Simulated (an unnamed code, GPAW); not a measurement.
## A script for SO$_{2}$ (GLLB-SC)

These are simulated results from GPAW 26.7.0, not measurements. The cell began as a measured structure and was relaxed with r2SCAN+rVV10 in plane waves (unnamed code). All runs are without spin polarisation.

Space group Aea2 (No. 41), orthorhombic; a = 5.855 Å, b = 5.790 Å, c = 5.991 Å in the conventional setting, 16.92 Å³ an atom. S has 2 O at 1.44 Å; O has 1 S at 1.44 Å.

GLLB-SC is a model potential. Its fundamental gap is the Kohn-Sham gap plus a derivative discontinuity, which the script evaluates at the band edges among the listed k points. Its total energy isn't variational and serves nothing here.

The script, run.py:

```python
import json
from ase import Atoms
from gpaw import GPAW, PW, FermiDirac

atoms = Atoms(['S', 'S', 'O', 'O', 'O', 'O'],
              cell=[[5.85523716, 0.0, 0.0], [0.0, 2.89487433, 2.99545865], [0.0, -2.89487433, 2.99545865]],
              scaled_positions=[[0.0, -0.006099608, -0.006099608], [0.5, 0.493900392, 0.493900392], [0.143842846, 0.275005213, 0.967094395], [0.856157154, 0.967094395, 0.275005213], [0.356157154, 0.775005213, 0.467094395], [0.643842846, 0.467094395, 0.775005213]],
              pbc=True)
calc = GPAW(mode=PW(400), xc='GLLBSC', kpts={'size': (4, 4, 4), 'gamma': True},
            occupations=FermiDirac(0.02), maxiter=100, legacy_gpaw=True, txt='gpaw.txt')
atoms.calc = calc
res = {'energy': atoms.get_potential_energy(force_consistent=True)}
res['electrons'] = calc.get_number_of_electrons()
res['k'] = calc.get_ibz_k_points().tolist()
res['levels'] = [calc.get_eigenvalues(kpt=i).tolist() for i in range(len(res['k']))]
points = [[0.0, 0.0, 0.0], [0.0, 0.5, 0.5], [0.0, 0.516508, 0.483492], [0.0, 0.483492, -0.483492], [0.5, 0.0, 0.0], [0.5, 0.483492, -0.483492], [0.5, 0.516508, 0.483492], [0.5, 0.5, 0.5], [0.0, 0.5, 0.0], [0.15, 0.0, 0.0]]
bands = calc.fixed_density(kpts=points, symmetry='off', nbands=round(res['electrons']) // 2 + 6, convergence={'bands': -2}, txt='bands.txt')
res['points'] = [bands.get_eigenvalues(kpt=i).tolist() for i in range(len(points))]
homo, lumo = bands.get_homo_lumo()
potential = calc.hamiltonian.xc.response.calculate_discontinuity_potential(homo, lumo)
res['discontinuity'] = bands.hamiltonian.xc.response.calculate_discontinuity(potential)
json.dump(res, open('results.json', 'w'))
print('free energy (eV):', round(res['energy'], 5))
```

Command: `python run.py`.

The log gpaw.txt, trimmed of paths, versions and times, then the last line on the terminal. An iter line gives the energy in eV and the logarithms of the changes of orbitals (plane waves alone) and density (c: converged):

```
___ ___ ___ _ _ _
 |   |   |_  | | | |

 | | | | | . | | | |

 |__ |  _|___|_____|  26.7.0
 |___|_|

Input parameters:
  kpts: {gamma: True,
         size: (4, 4, 4)}
  maxiter: 100
  mode: {ecut: 400.0,
         name: pw}
  occupations: {fixmagmom: False,
                name: fermi-dirac,
                width: 0.02}
  xc: GLLBSC

System changes: positions, numbers, cell, pbc, initial_charges, initial_magmoms

Initialize ...

species:
  S:
    name:    Sulfur
    Z:       16.0
    valence: 6
    core:    10
    charge:  0.0  # [|e|]
    compensation charges:
      type: gauss
      rc: 0.24  # [Å]
      lmax: 2
    cutoffs:
      filter: 1.77  # [Å]
      core: 1.66  # [Å]
    projectors
    | kind |    occ | energy [eV] | rcut [Å] |

    |------|--------|-------------|----------|

    |   3s |  2.000 |     -20.260 |    0.974 |

    |   3p |  4.000 |     -10.120 |    0.979 |

    |    s |        |       6.952 |    0.974 |

    |    p |        |      17.091 |    0.979 |

    |    d |        |       0.000 |    0.900 |

    Using partial waves for S as LCAO basis

  O:
    name:    Oxygen
    Z:       8.0
    valence: 6
    core:    2
    charge:  0.0  # [|e|]
    compensation charges:
      type: gauss
      rc: 0.21  # [Å]
      lmax: 2
    cutoffs:
      filter: 1.17  # [Å]
      core: 0.83  # [Å]
    projectors
    | kind |    occ | energy [eV] | rcut [Å] |

    |------|--------|-------------|----------|

    |   2s |  2.000 |     -28.986 |    0.688 |

    |   2p |  4.000 |     -13.358 |    0.598 |

    |    s |        |      -1.774 |    0.688 |

    |    p |        |      13.853 |    0.598 |

    |    d |        |       0.000 |    0.619 |

    Using partial waves for O as LCAO basis

Reference energy: -29814.095035  # eV

Spin-paired calculation

Convergence criteria:
 Maximum [total energy] change in last 3 cyles: 0.0005 eV / valence electron
 Maximum integral of absolute [dens]ity change: 0.0001 electrons / valence electron
 Maximum integral of absolute [eigenst]ate change: 4e-08 eV^2 / valence electron
 Maximum number of scf [iter]ations: 100
 (Square brackets indicate name in SCF output, whereas a 'c' in
 the SCF output indicates the quantity has converged.)

Symmetries present (total): 2

  ( 1  0  0)  (-1  0  0)
  ( 0  1  0)  ( 0  0  1)
  ( 0  0  1)  ( 0  1  0)

64 k-points: 4 x 4 x 4 Monkhorst-Pack grid + [1/8,1/8,1/8]
24 k-points in the irreducible part of the Brillouin zone
       k-points in crystal coordinates                weights
   0:     0.00000000    0.00000000    0.00000000          1/64
   1:     0.00000000    0.25000000   -0.25000000          2/64
   2:     0.00000000    0.25000000    0.00000000          4/64
   3:     0.00000000    0.25000000    0.25000000          2/64
   4:     0.00000000    0.50000000    0.00000000          2/64
   5:     0.00000000    0.50000000    0.25000000          4/64
   6:     0.00000000    0.50000000    0.50000000          1/64
   7:     0.25000000   -0.25000000    0.25000000          2/64
   8:     0.25000000    0.00000000    0.00000000          2/64
   9:     0.25000000    0.00000000    0.25000000          4/64
          ...
  23:     0.50000000    0.50000000    0.50000000          1/64

Wave functions: Plane wave expansion
  Cutoff energy: 400.000 eV
  Number of coefficients (min, max): 1832, 1872
  Pulay-stress correction: 0.000000 eV/Ang^3 (de/decut=0.000000)
  Using FFTW library
  ScaLapack parameters: grid=1x1, blocksize=None
  Wavefunction extrapolation:
    Improved wavefunction reuse through dual PAW basis

Occupation numbers: Fermi-Dirac:
  width: 0.0200  # eV

Eigensolver
   Davidson(niter=2)

Densities:
  Coarse grid: 28*20*20 grid
  Fine grid: 56*40*40 grid
  Total Charge: 0.000000

Density mixing:
  Method: separate
  Backend: msr1
  Linear mixing parameter: 0.05
  old densities: 10
  Width of damping distribution: 1.1
  Damping of long wavelength oscillations: 20

Hamiltonian:
  XC and Coulomb potentials evaluated on a 56*40*40 grid
  Using the GLLBSC Exchange-Correlation functional
  External potential:
    NoExternalPotential

XC parameters: GLLBSC functional being used consists of
  -----------------------------------------------------------------------
  | Weight | Module     | Description                                   |

  -----------------------------------------------------------------------
  |  1.000 | SCREENING  | GGA_X_PBE_SOL with 2 nearest neighbor stencil |

  |  1.000 | RESPONSE   | eps=0.0500 eV                                 |

  |  1.000 | XC         | GGA_C_PBE_SOL with 2 nearest neighbor stencil |

  -----------------------------------------------------------------------

Total number of cores used: 1

Number of atoms: 6
Number of atomic orbitals: 24
Number of bands in calculation: 24
Number of valence electrons: 36
Bands to converge: occupied

... initialized

Initializing position-dependent things.

Density initialized from atomic densities
Creating initial wave functions:
  24 bands from LCAO basis set
Positions:
   0 S      0.000000   -0.000000   -0.036542    ( 0.0000,  0.0000,  0.0000)
   1 S      2.927619   -0.000000    2.958916    ( 0.0000,  0.0000,  0.0000)
   2 O      0.842234   -2.003511    3.720658    ( 0.0000,  0.0000,  0.0000)
   3 O      5.013003    2.003511    3.720658    ( 0.0000,  0.0000,  0.0000)
   4 O      2.085385    0.891363    3.720658    ( 0.0000,  0.0000,  0.0000)
   5 O      3.769853   -0.891363    3.720658    ( 0.0000,  0.0000,  0.0000)

Unit cell:
           periodic     x           y           z      points  spacing
  1. axis:    yes    5.855237    0.000000    0.000000    28     0.2091
  2. axis:    yes    0.000000    2.894874    2.995459    20     0.2082
  3. axis:    yes    0.000000   -2.894874    2.995459    20     0.2082

  Lengths:   5.855237   4.165702   4.165702
  Angles:   88.043405  90.000000  90.000000

Effective grid spacing dv^(1/3) = 0.2085

iter:   1   -36.156003
iter:   2   -35.760737   -1.09  -0.80
iter:   3   -27.818310   -0.51  -0.82
iter:   4   -28.504736   -1.84  -1.22
iter:   5   -28.252222   -1.60  -1.38
iter:   6   -28.143152   -3.11  -1.91
iter:   7   -27.916459   -2.78  -2.30
iter:   8   -28.137767   -3.21  -2.22
iter:   9   -28.173529   -3.81  -2.53
iter:  10   -28.181063   -4.59  -3.11
iter:  11   -28.181897c  -5.67  -3.87
iter:  12   -28.182777c  -6.48  -4.40c
iter:  13   -28.180997c  -7.46c -4.32c

Converged after 13 iterations.

Energy contributions relative to reference atoms: (reference = -29814.095035)

Kinetic:        +19.024574
Potential:       -9.485700
External:        +0.000000
XC:             -37.327288
Entropy (-ST):   -0.000000
Local:           -0.392584
SIC:             +0.000000
--------------------------
Free energy:    -28.180997
Extrapolated:   -28.180997

GLLBSC response reference energy: -2.26100 eV (from HOMO)

Showing only first 2 kpts
 Kpt  Band  Eigenvalues  Occupancy
  0    16     -3.54808    2.00000
  0    17     -2.98954    2.00000
  0    18      0.72929    0.00000
  0    19      1.11305    0.00000

  1    16     -2.97699    2.00000
  1    17     -2.65916    2.00000
  1    18      1.08084    0.00000
  1    19      1.38949    0.00000

Fermi level: -1.19942

Gap: 2.990 eV
Transition (v -> c):
  (s=0, k=6, n=17, [0.00, 0.50, 0.50]) -> (s=0, k=0, n=18, [0.00, 0.00, 0.00])
Direct/indirect transitions are different
Direct gap: 3.719 eV
Transition at: (s=0, k=0, n=17, [0.00, 0.00, 0.00])

free energy (eV): -28.181
```

The gap in the log is over the mesh alone; results.json adds the listed points. GLLB-SC gives a gap of 4.22 eV (2.990 eV Kohn-Sham over the listed points plus 1.234 eV discontinuity). On the same cell, plane-wave PBE (unnamed code, 4×6×6 k points and the special points) gives a gap of 2.54 eV and r2SCAN a gap of 2.81 eV; on shared hosts these took about 9.8 and 27 core-seconds on the 6-atom cell. Semilocal gaps usually lie below measured ones.
